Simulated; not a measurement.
The system is CrB4.

```
CELL_PARAMETERS angstrom
-1.43585 2.37410 2.74280
1.43585 -2.37410 2.74280
1.43585 2.37410 -2.74280
ATOMIC_POSITIONS crystal
Cr 0.00000 0.00000 0.00000
B 0.53740 0.34410 0.19330
B 0.46260 0.65590 0.80670
B 0.84920 0.65590 0.19330
B 0.15080 0.34410 0.80670
```

Base run:

```yaml
Program: an electronic-structure code
Functional: r2SCAN
Potentials_or_basis: built-in PAW
Cutoff: 500 eV
Density_cutoff: 2000 eV
k_mesh: 8 × 8 × 8
Occupations: fermi-dirac, width 0.05 eV
Spin: collinear spin, ferromagnetic start
Starting_moments: "[3.0, 0.0, 0.0, 0.0, 0.0] μB"
Hubbard_terms: Cr d U = 4 eV
```

Its results: band gap on the k mesh none (metal or under the smearing width); pressure 12.2 GPa; net moment 1.65 μB per cell; site moments Cr +1.87; B -0.08 μB; largest force 0.785 eV/Å.

**Question.** The run is repeated on the same cell with these changes: hubbard terms from Cr d U = 4 eV to Cr d U = 3 eV. What comes out?

**Answer.** Band gap on the k mesh none (metal or under the smearing width); pressure 9.1 GPa; net moment 1.51 μB per cell; site moments Cr +1.65; B -0.06 μB; largest force 0.727 eV/Å.

Caveats: the magnetic or orbital state may not be the lowest; a cell with one magnetic atom can't hold antiferromagnetic order, which such compounds often take; the PAW data sets come from PBE, with cores solved anew for the run's functional, which leaves a small shift of forces and pressure; the U is typed as a test and isn't derived for this compound; the density of states is complete only up to the lowest level of the last band computed.

Not every run made on this cell is shown here.

Cost: of two timed runs behind this (inputs of 5 atoms), the shorter took 34 s of wall time and the longer 62 s, on 2 threads of Arm Neoverse V2. Launch command: `dft run input.yaml --threads 2 --pin off --max-ram 5632MiB --backend cpu --events-out ev --progress --plain --runs-dir out`. The hosts were shared, and the program was a development build.
